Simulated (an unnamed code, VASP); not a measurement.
**K: VASP beside the unnamed code**

```xyz
2
Lattice="4.3974 0.0336 -0.0086 0.0321 4.4186 0.0138 -2.1698 -2.1784 8.0095" Properties=species:S:1:pos:R:3 pbc="T T T"
K     0.1643    1.1679    6.0557
K     2.1399    1.0994    1.8589
```

Change from the starting cell: kmesh displaced: [2, 2, 1] Gamma-centred.

Alike in both runs: task single point; functional PBEsol; k mesh 2 × 2 × 1; occupations gaussian, width 0.1 eV; no spin polarisation.

|  | VASP | unnamed code |
| --- | --- | --- |
| version | VASP 6.6.1 | unnamed code |
| potentials or method | VASP PAW PBE potentials, release 64 (K_sv) | scalar-relativistic, plane waves, PAW |
| plane-wave cutoff (eV) | 520 | 420 |
| valence electrons in the cell | 18 | 18 |

|  | VASP | unnamed code | unnamed code less VASP |
| --- | --- | --- | --- |
| gap on the k mesh at the Fermi level (eV) | none | none | - |
| pressure (GPa) | 0.3 | 0.3 | +0.01 |
| largest component of the traceless stress (GPa) | 1.34 | 1.35 | +0.010 |
| rms of the force components (eV/Å) | 0.034 | 0.034 | -0.0001 |

Atom by atom the forces differ by 0.000 eV/Å (rms over components). A gap of «none» marks a metal or a gap that the smearing closes.

Caveats: the k mesh is coarse (spacing up to 0.78 Å⁻¹), so the values aren't converged; the PAW data sets were made with another functional, which shifts forces and pressure a little (VASP).
